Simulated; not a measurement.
# SbPt: the cost of one run

Computed with an electronic-structure code (DFT PBE, scalar-relativistic, plane waves, PAW, unless a step's input says otherwise).

56 further runs of the same task are left out: 56 set aside as unsound or not needed.

### Step 1. Starting point

Symmetry: P6_3/mmc, No. 194, hexagonal system. Conventional cell: a = 4.228 Å, b = 4.228 Å, c = 5.547 Å, α = 90.00°, β = 90.00°, γ = 120.00°. Around Sb (site symmetry -6m2) lie 6 Pt at 2.81 Å. Around Pt (site symmetry -3m) lie 2 Pt at 2.77 Å and 6 Sb at 2.81 Å.

Structure file:

```cif
data_structure
_symmetry_space_group_name_H-M 'P6_3/mmc'
_symmetry_Int_Tables_number 194
_cell_length_a 4.2275
_cell_length_b 4.2275
_cell_length_c 5.5473
_cell_angle_alpha 90.000
_cell_angle_beta 90.000
_cell_angle_gamma 120.000
_cell_volume 85.86
loop_
_atom_site_label
_atom_site_type_symbol
_atom_site_symmetry_multiplicity
_atom_site_Wyckoff_symbol
_atom_site_fract_x
_atom_site_fract_y
_atom_site_fract_z
_atom_site_occupancy
Sb1 Sb 2 c 0.33333 0.66667 0.25000 1
Pt1 Pt 2 a 0.00000 0.00000 0.00000 1
```

It is the result of an earlier relaxation at this level (volume 21.46 Å³/atom; gap on the mesh: none (metal)).

### Step 2. What is varied

The energy is mapped over volume and a fixed ferromagnetic moment.

First coordinate, volume per atom: 9 values from 18.89 to 24.04 Å³. Second coordinate, total spin moment of the cell, held fixed: 11 values from 0.0 to 1.0 μB.

Nothing else is relaxed (shape and fractional coordinates fixed). Points are written as (first, second).

### Step 3. Grid point (18.89 Å³, 0.3 μB)

File input.yaml:

```yaml
crystal:
  lattice:
    - [4.0511698669, 0.0, 0.0]
    - [-2.0255849335, 3.5084160198, 0.0]
    - [0.0, 0.0, 5.3159075432]
  atoms:
    - { symbol: Sb, position: [0.3333333333, 0.6666666667, 0.25] }
    - { symbol: Sb, position: [0.6666666667, 0.3333333333, 0.75] }
    - { symbol: Pt, position: [0.0, 0.0, 0.0], spin: 0.15 }
    - { symbol: Pt, position: [0.0, 0.0, 0.5], spin: 0.15 }
basis:
  ecutwfc: 420
kpoints:
  mp_grid: { grid: [12, 12, 8] }
hamiltonian:
  xc: pbe
scf:
  occupations: { method: gaussian, width: 0.15 }
  lower_state_search: "off"
output:
  forces: true
  stress: true
  eigenvalues: true
  populations: true
magnetization:
  spin_polarized: true
  initial_magnetization: 0.3
  spin_locking: { lock_magnetization: hard }
```

Launch:

```sh
$ dft run input.yaml --threads 4 --pin off --max-ram 8192MiB --backend cpu --events-out ev --progress --plain --runs-dir out
```

**Question.** How long does this run take on 4 threads of Arm Neoverse V2, shared host, and how much memory does it need?

About 7.2 s, with a peak of 0.67 GiB.
